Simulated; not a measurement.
Crystal: AlAs.

```xyz
2
Lattice="0.0000 2.8304 2.8304 2.8304 0.0000 2.8304 2.8304 2.8304 0.0000" Properties=species:S:1:pos:R:3 pbc="T T T"
As    4.2456    4.2456    4.2456
Al    0.0000    0.0000    0.0000
```

Base run:

| Property | Result |
| --- | --- |
| Program | unnamed code |
| Functional | r2SCAN |
| Potentials or basis | built-in PAW |
| Cutoff | 500 eV (not typed: the program's choice for these potentials) |
| k mesh | 8 × 8 × 8 |
| Occupations | fermi-dirac, width 0.05 eV |
| Spin | no spin polarisation |

Its results: band gap on the k mesh 1.80 eV, indirect (least direct gap 2.71 eV); pressure 0.7 GPa.

Question: After a change of settings the same cell gave: band gap on the k mesh 1.50 eV, indirect (least direct gap 2.15 eV); pressure 3.8 GPa. Which change was it?
A. k mesh from 8 × 8 × 8 to 6 × 6 × 6; spin from no spin polarisation to spin-orbit coupling, no magnetisation; potential files from those of the base run to others of the same set
B. functional from r2SCAN to revPBE; cutoff from 500 eV (not typed: the program's choice for these potentials) to 420 eV (not typed: the program's choice for these potentials)
C. functional from r2SCAN to BLYP; cutoff from 500 eV (not typed: the program's choice for these potentials) to 420 eV (not typed: the program's choice for these potentials)

Answer: B.

r2SCAN gives the wider gap, since meta-GGAs in the generalised Kohn-Sham scheme recover part of the derivative discontinuity.

Caveats: the PAW data sets come from PBE, with cores solved anew for the run's functional, which leaves a small shift of forces and pressure.

Runs at the PBE level aren't shown here.

Time and hardware: 6 timed runs behind this (inputs of 2 atoms) took 6.4 to 71 s of wall time each (median 11 s), on 2 threads of Intel Xeon at 2.5 GHz (Skylake/Cascade Lake). Among them: BLYP band structure, 6.4 s; revPBE band structure, 8 s; r2SCAN band structure, 14 s; r2SCAN band structure with spin-orbit coupling, 45 s. Each time covers all that its run computed. The hosts were shared, and the program was a development build.
